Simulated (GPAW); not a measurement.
# ZrB (Fm-3m) in GPAW: further runs, part 2 of 2

GPAW 26.7.0.

### Step 4. Equation of state, LDA

Input file run.py:

```python
from ase import Atoms
from ase.eos import EquationOfState
from ase.io import Trajectory
from ase.units import GPa
from gpaw import GPAW, PW

atoms = Atoms(['Zr', 'B'],
              cell=[[0.0, 2.325, 2.325],
                    [2.325, 0.0, 2.325],
                    [2.325, 2.325, 0.0]],
              scaled_positions=[[0.0, 0.0, 0.0],
                                [0.5, 0.5, 0.5]],
              pbc=True)

traj = Trajectory('eos.traj', 'w')
volumes, energies = [], []
for x in [0.94, 0.96, 0.98, 1.0, 1.02, 1.04, 1.06]:
    a = atoms.copy()
    a.set_cell(atoms.cell * x**(1 / 3), scale_atoms=True)
    calc = GPAW(mode=PW(800),
                xc='LDA',
                kpts={'size': (10, 10, 10), 'gamma': True},
                occupations={'name': 'fermi-dirac', 'width': 0.05},
                nbands=17,
                convergence={'density': 1e-05, 'energy': 1e-05},
                maxiter=150,
                txt=f'eos-{x:.2f}.txt')
    a.calc = calc
    energies.append(a.get_potential_energy(force_consistent=True))
    volumes.append(a.get_volume())
    p = -a.get_stress()[:3].mean() / GPa
    calc.write(f'eos-{x:.2f}.gpw')
    traj.write(a)
    print(f'{x:.2f} {volumes[-1]:10.4f} A^3 {energies[-1]:14.6f} eV {p:9.3f} GPa', flush=True)

v0, e0, B = EquationOfState(volumes, energies, eos='birchmurnaghan').fit()
print(f'V0 = {v0:.4f} A^3, E0 = {e0:.6f} eV, B0 = {B / GPa:.2f} GPa')
```

Potentials or basis: the program's PAW data sets (release 1.2.1) made for this functional, pw.

Run with:

```
$ OMP_NUM_THREADS=1 python run.py
```

Standard output:

```text
__  _  _
 | _ |_)|_||  |
 |__||  | ||/\| - 26.7.0

Input parameters:
  mode=PW(ecut=800.0),
  convergence={'density': 1e-05, 'energy': 1e-05},
  kpts=MonkhorstPack(size=(10, 10, 10), gamma=True),
  maxiter=150,
  nbands=17,
  occupations=Occupations(name='fermi-dirac', width=0.05),
  xc=XC(name='LDA')

Diagonalizing LCAO Hamiltonian
Converting LCAO to pw mode

              B

       Zr

Atoms  # Å, Bohr magnetons
|   | symbol |        x |        y |        z |    initial magnetic moments |
|---|--------|----------|----------|----------|-----------------------------|
| 0 |     Zr | 0.000000 | 0.000000 | 0.000000 | ( 0.0000,  0.0000,  0.0000) |
| 1 |      B | 2.277538 | 2.277538 | 2.277538 | ( 0.0000,  0.0000,  0.0000) |

Unit cell  # Å
| periodic |        x |        y |        z |  lengths |    angles |
|----------|----------|----------|----------|----------|-----------|
|      yes | 0.000000 | 2.277538 | 2.277538 | 3.220925 | 60.000000 |
|      yes | 2.277538 | 0.000000 | 2.277538 | 3.220925 | 60.000000 |
|      yes | 2.277538 | 2.277538 | 0.000000 | 3.220925 | 60.000000 |

Number of symmetries: 48
Symmetry operations  # r_c * U_cc + t_c -> r_c
|    | kind |            matrix            |
|----|------|------------------------------|
|  0 |  σ   |  1, 0, 0,  1, 0,-1,  1,-1, 0 |
|  1 |  C2  |  1, 0, 0,  1,-1, 0,  1, 0,-1 |
|  2 |  E   |  1, 0, 0,  0, 1, 0,  0, 0, 1 |
|  3 |  σ   |  1, 0, 0,  0, 0, 1,  0, 1, 0 |
|  4 |  C4  |  1, 0,-1,  1, 0, 0,  1,-1, 0 |
|  5 |  S6  |  1, 0,-1,  1,-1, 0,  1, 0, 0 |
|  6 |  σ   |  1, 0,-1,  0, 1,-1,  0, 0,-1 |
|  7 |  C3  |  1, 0,-1,  0, 0,-1,  0, 1,-1 |
|  8 |  S6  |  1,-1, 0,  1, 0, 0,  1, 0,-1 |
|  9 |  C4  |  1,-1, 0,  1, 0,-1,  1, 0, 0 |
| 10 |  C3  |  1,-1, 0,  0,-1, 1,  0,-1, 0 |
| 11 |  σ   |  1,-1, 0,  0,-1, 0,  0,-1, 1 |
| 12 |  σ   |  0, 1, 0,  1, 0, 0,  0, 0, 1 |
| 13 |  C4  |  0, 1, 0,  0, 1,-1, -1, 1, 0 |
| 14 |  C3  |  0, 1, 0,  0, 0, 1,  1, 0, 0 |
| 15 |  S6  |  0, 1, 0, -1, 1, 0,  0, 1,-1 |
| 16 |  C2  |  0, 1,-1,  1, 0,-1,  0, 0,-1 |
| 17 |  σ   |  0, 1,-1,  0, 1, 0, -1, 1, 0 |
| 18 |  S4  |  0, 1,-1,  0, 0,-1,  1, 0,-1 |
| 19 |  C4  |  0, 1,-1, -1, 1, 0,  0, 1, 0 |
| 20 |  C3  |  0, 0, 1,  1, 0, 0,  0, 1, 0 |
| 21 |  σ   |  0, 0, 1,  0, 1, 0,  1, 0, 0 |
| 22 |  S6  |  0, 0, 1,  0,-1, 1, -1, 0, 1 |
| 23 |  C4  |  0, 0, 1, -1, 0, 1,  0,-1, 1 |
| 24 |  S4  |  0, 0,-1,  1, 0,-1,  0, 1,-1 |
| 25 |  C3  |  0, 0,-1,  0, 1,-1,  1, 0,-1 |
| 26 |  C2  |  0, 0,-1,  0,-1, 0, -1, 0, 0 |
| 27 |  S6  |  0, 0,-1, -1, 0, 0,  0,-1, 0 |
| 28 |  S4  |  0,-1, 1,  1,-1, 0,  0,-1, 0 |
| 29 |  C4  |  0,-1, 1,  0, 0, 1, -1, 0, 1 |
| 30 |  C2  |  0,-1, 1,  0,-1, 0,  1,-1, 0 |
| 31 |  σ   |  0,-1, 1, -1, 0, 1,  0, 0, 1 |
| 32 |  C3  |  0,-1, 0,  1,-1, 0,  0,-1, 1 |
| 33 |  S6  |  0,-1, 0,  0, 0,-1, -1, 0, 0 |
| 34 |  S4  |  0,-1, 0,  0,-1, 1,  1,-1, 0 |
| 35 |  C2  |  0,-1, 0, -1, 0, 0,  0, 0,-1 |
| 36 |  C2  | -1, 1, 0,  0, 1, 0,  0, 1,-1 |
| 37 |  S6  | -1, 1, 0,  0, 1,-1,  0, 1, 0 |
| 38 |  S4  | -1, 1, 0, -1, 0, 1, -1, 0, 0 |
| 39 |  C3  | -1, 1, 0, -1, 0, 0, -1, 0, 1 |
| 40 |  S6  | -1, 0, 1,  0, 0, 1,  0,-1, 1 |
| 41 |  C2  | -1, 0, 1,  0,-1, 1,  0, 0, 1 |
| 42 |  C3  | -1, 0, 1, -1, 1, 0, -1, 0, 0 |
| 43 |  S4  | -1, 0, 1, -1, 0, 0, -1, 1, 0 |
| 44 |  C2  | -1, 0, 0,  0, 0,-1,  0,-1, 0 |
| 45 |  i   | -1, 0, 0,  0,-1, 0,  0, 0,-1 |
| 46 |  σ   | -1, 0, 0, -1, 1, 0, -1, 0, 1 |
| 47 |  C2  | -1, 0, 0, -1, 0, 1, -1, 1, 0 |

BZ-sampling:
  Number of BZ points: 1000
  Number of IBZ points: 47

  Monkhorst-Pack size: [10, 10, 10]
  Monkhorst-Pack shift: [0.05, 0.05, 0.05]

K-points  # in reciprocal-cell coordinates
|     |                                coordinates |     weight |
|-----|--------------------------------------------|------------|
|   0 | (  0.00000000,   0.00000000,   0.00000000) | 0.00100000 |
|   1 | (  0.10000000,   0.10000000,   0.00000000) | 0.00600000 |
|   2 | (  0.10000000,   0.10000000,   0.10000000) | 0.00800000 |
|   3 | (  0.20000000,   0.10000000,   0.10000000) | 0.01200000 |
|   4 | (  0.20000000,   0.20000000,   0.00000000) | 0.00600000 |
|   5 | (  0.20000000,   0.20000000,   0.10000000) | 0.02400000 |
|   6 | (  0.20000000,   0.20000000,   0.20000000) | 0.00800000 |
|   7 | (  0.30000000,   0.20000000,   0.10000000) | 0.02400000 |
|   8 | (  0.30000000,   0.20000000,   0.20000000) | 0.02400000 |
|   9 | (  0.30000000,   0.30000000,   0.00000000) | 0.00600000 |
| ... |                                            |            |
|  46 | (  0.50000000,   0.50000000,   0.50000000) | 0.00400000 |

Plane wave coefficients: 1243
Cutoff: 800.0 eV

Spin-components: 1 (collinear spins)
Bands:           17
Projectors:      11
Spin-degeneracy: 2
Datatype:        complex128

Parallelization:
  kpt:    1
  domain: 1
  band:   1

Density:
  Valence electrons: 15.0
  Components: 1
  Grid points: [24 24 24]
  Charge: 0.0  # |e|

Potential:
  Grid points: [24 24 24]

species:
  Zr:
    name:    Zirconium
    Z:       40.0
    valence: 12
    core:    28
    charge:  0.0  # [|e|]
    compensation charges:
      type: gauss
      rc: 0.40  # [Å]
      lmax: 2
    cutoffs:
      filter: 2.39  # [Å]
      core: 1.59  # [Å]
    projectors
    | kind |    occ | energy [eV] | rcut [Å] |
    |------|--------|-------------|----------|
    |   4s |  2.000 |     -54.491 |    1.323 |
    |   5s |  2.000 |      -4.587 |    1.323 |
    |   4p |  6.000 |     -32.510 |    1.334 |
    |   5p |  0.000 |      -1.548 |    1.334 |
    |   4d |  2.000 |      -3.736 |    1.244 |
    |    d |        |      23.475 |    1.244 |

    Using partial waves for Zr as LCAO basis

  B:
    name:    Boron
    Z:       5.0
    valence: 3
    core:    2
    charge:  0.0  # [|e|]
    compensation charges:
      type: gauss
      rc: 0.20  # [Å]
      lmax: 2
    cutoffs:
      filter: 1.14  # [Å]
      core: 1.42  # [Å]
    projectors
    | kind |    occ | energy [eV] | rcut [Å] |
    |------|--------|-------------|----------|
    |   2s |  2.000 |      -9.383 |    0.635 |
    |   2p |  1.000 |      -3.714 |    0.635 |
    |    s |        |      17.828 |    0.635 |
    |    p |        |      23.498 |    0.635 |
    |    d |        |       0.000 |    0.635 |

    Using partial waves for B as LCAO basis

Reference energy: -98449.176980  # eV

eigensolver:
  PPCG
  Converge bands: occupied
  niter=2

density mixing:
  MSR1-Mixer
  Pratt-step length: 0.05
  Maximum mixing coefficient: 0.75
  Old densities: 10
  SVD Regularization: 0.005
  Good broyden scale: 1.0
  Trust region scale: 1.0
  Backstep threshold: 4.0
  History deletion threshold: 6.0
  Fourier metric: weight=20.0, sigma=0.015

occupation numbers:
  Fermi-Dirac:
    width: 0.0500  # eV

poisson solver:
  ecut: 6400.0  # eV

xc functional:
  name: None

convergence criteria:
[... 6 lines left out ...]
|iter     | |      energy | eigst |  dens |
|---------|-|-------------|-------|-------|
|iter:   1| |  -16.832245 | +0.22 |       |
|iter:   2| |  -16.614537 | -1.71 | -0.98 |
|iter:   3| |  -15.940600 | -1.31 | -1.03 |
|iter:   4| |  -15.946139 | -3.55 | -1.91 |
|iter:   5| |  -15.948489 | -4.17 | -2.19 |
|iter:   6| |  -15.948483 | -6.38 | -3.50 |
|iter:   7| |  -15.948481c| -7.51c| -4.06 |
|iter:   8| |  -15.948481c| -7.74c| -5.01c|

Converged in 8 steps
Energy contributions relative to reference atoms: (reference = -98449.176980)

Energy contributions:
  Kinetic:          34.126644
  Coulomb:         -29.110092
  Zero:              0.409875
  External:          0.000000
  Xc:              -21.371252
  Entropy:          -0.007314
  Spinorbit:         0.000000
  ----------------------------
  Free energy:     -15.952138
  Extrapolated:    -15.948481

dipole moment: (-16.592364, -16.592364, -16.592364)  # |e|*Ang

Fermi level: 10.564
Eigenvalues  # (at kpt = [0.000, 0.000, 0.000])
| band index |      eig [eV] | occ [0-2] |
|------------|---------------|-----------|
|          0 |       -35.828 |     2.000 |
|          1 |       -13.567 |     2.000 |
|          2 |       -13.567 |     2.000 |
|          3 |       -13.567 |     2.000 |
|          4 |         2.260 |     2.000 |
|          5 |        12.503 |     0.000 |
|          6 |        12.503 |     0.000 |
|          7 |        12.503 |     0.000 |
|          8 |        14.492 |     0.000 |
|          9 |        14.492 |     0.000 |
|         10 |        14.507 |     0.000 |
|         11 |        14.507 |     0.000 |
|         12 |        14.507 |     0.000 |
|        ... |               |           |
|         16 |        35.707 |     0.000 |

No gap
No difference between direct/indirect transitions

Stress tensor  # eV/Ang^3
|         x |         y |         z |
|-----------|-----------|-----------|
| -0.263451 |  0.000000 |  0.000000 |
|  0.000000 | -0.263451 | -0.000000 |
|  0.000000 | -0.000000 | -0.263451 |

# Writing to eos-0.94.gpw (mode='')
```

Hardware: 1 thread of Arm Neoverse V2, shared host.

What came out:

```yaml
Equilibrium_volume: "14.03 Å³/atom (rough: see the caveat)"
Bulk_modulus: 180 GPa (rough)
```

Energy against volume, from the lowest point:
```
volume (Å³/atom)  energy (meV/atom)
          11.814             234.79
          12.065             173.53
          12.317             122.12
          12.568              79.79
          12.819              45.79
          13.071              19.41
          13.322               0.00
```

Caveat: the minimum lies near or beyond the end of the volumes run.

### Step 5. For comparison

An earlier run on the cell as given: functional PBEsol; potentials or basis PAW data sets generated in the run's folder for this functional; cutoff 800 eV; basis pw; k mesh 10 × 10 × 10; occupations fermi-dirac, width 0.05 eV; no spin polarisation.

- Pressure: 28.6 GPa
- Band gap on the k mesh: none (metal or under the smearing width)

### Step 6. Summary

| task | level | potentials or basis | band path | band points | pressure (GPa) |
| --- | --- | --- | --- | --- | --- |
| band structure | PBEsol | PAW data sets generated in the run's folder for this functional, pw | GXWKGLUWLK,UX | 60 | 28.6 |
| band structure | LDA | the program's PAW data sets (release 1.2.1) made for this functional, pw | GXWKGLUWLK,UX | 60 | 24.1 |
| equation of state | LDA | the program's PAW data sets (release 1.2.1) made for this functional, pw | - | - | - |
| single point | PBEsol | PAW data sets generated in the run's folder for this functional, pw | - | - | 28.6 |

Alike in all rows: no spin polarisation; cell as given; k mesh 10 × 10 × 10; cutoff (eV) 800; smearing fermi-dirac 0.05 eV.

Caveats: the pressure on the cell as given is tens of GPa (some runs); the minimum lies near or beyond the end of the volumes run (some runs).

Total energies depend on the potentials used, so only differences within one code and one set of settings carry meaning.
